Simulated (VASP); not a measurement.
A calculation with VASP 6.6.1 of HfS2 (native input, structure from a POSCAR):

INCAR

```
SYSTEM = HfS2
  PREC = Accurate
  ENCUT = 500
  EDIFF = 1E-7
  ISMEAR = 0
  SIGMA = 0.05
  LREAL = .FALSE.
  LASPH = .TRUE.
  NELM = 80
  ALGO = Normal
  ISIF = 2
  LWAVE = .FALSE.
  LCHARG = .FALSE.
  GGA = RP
  NBANDS = 15
```

KPOINTS

```
Automatic mesh
0
G
  8 8 5
  0 0 0
```

POSCAR

```
HfS2
3.6397
    0.999990158530      0.000000000000      0.000000000000
   -0.499995079265      0.866016880814      0.000000000000
    0.000000000000      0.000000000000      1.663753185702
Hf S
1 2
Direct
    0.0000000000      0.0000000000      0.0000000000
    0.3333333333      0.6666666667      0.2360479500
    0.6666666667      0.3333333333      0.7639520500
```

Potentials or basis: VASP PAW PBE potentials, release 64 (Hf, S).

Launch:

```bash
$ cat potpaw_PBE.64/Hf/POTCAR potpaw_PBE.64/S/POTCAR > POTCAR
$ mpirun -np 1 vasp_std > vasp.out
```

The cell is a database's computed one.

**Question.** Write the same calculation in another form: ASE script, structure from a POSCAR.

**Answer.** As run:

run.py

```python
from ase.calculators.vasp import Vasp
from ase.dft.bandgap import bandgap
from ase.io import read

atoms = read('POSCAR')
calc = Vasp(
    directory='calc',
    xc='rpbe',
    pp='PBE',
    setups='minimal',
    prec='Accurate',
    encut=500,
    ediff=1e-06,
    ismear=0,
    sigma=0.05,
    lreal=False,
    lasph=True,
    nelm=100,
    algo='Normal',
    isif=2,
    lwave=False,
    lcharg=False,
    kpts=[8, 8, 5],
    gamma=True,
    nbands=15,
)
atoms.calc = calc

print('energy (eV):', atoms.get_potential_energy())
print('free energy (eV):', atoms.get_potential_energy(force_consistent=True))
print('forces (eV/A):')
print(atoms.get_forces())
print('stress (eV/A^3, Voigt):', atoms.get_stress())
print('Fermi level (eV):', calc.get_fermi_level())
gap, top, bottom = bandgap(calc)
print('band gap (eV):', gap, 'from (spin, k, band)', top, 'to', bottom)
```

POSCAR

```
HfS2
1.0
    3.6396641800      0.0000000000      0.0000000000
   -1.8198320900      3.1520416411      0.0000000000
    0.0000000000      0.0000000000      6.0555624700
Hf S
1 2
Direct
    0.0000000000      0.0000000000      0.0000000000
    0.3333333333      0.6666666667      0.2360479500
    0.6666666667      0.3333333333      0.7639520500
```

Potentials or basis: VASP PAW PBE potentials, release 64 (Hf, S).

The run is started by

```sh
$ python run.py
```

Both were run:

|  | native input, structure from a POSCAR | ASE script, structure from a POSCAR |
| --- | --- | --- |
| Pressure | 3.1 GPa | 3.1 GPa |
| Largest force | 0.212 eV/Å | 0.211 eV/Å |
| Band gap on the k mesh | 1.26 eV, indirect (least direct gap 1.97 eV) | 1.26 eV, indirect (least direct gap 1.97 eV) |

Keys that steer only the numerical path or the files written may differ.

Caveat: the PAW data sets were made with another functional, which shifts forces and pressure a little; spin-orbit coupling is left out, which moves the levels of the heavy elements; an odd mesh through Γ misses points on the zone boundary, where band edges often lie; this functional lacks dispersion, which binds the layers, so the pressure and a relaxed spacing across them are unreliable.

Time and hardware: of two timed runs behind this (RPBE single point; inputs of 3 atoms), the shorter took 40 s of wall time and the longer 44 s, on one MPI rank of Intel Xeon Platinum 8259CL (Skylake/Cascade Lake). The hosts were shared with other jobs, which can slow a run.
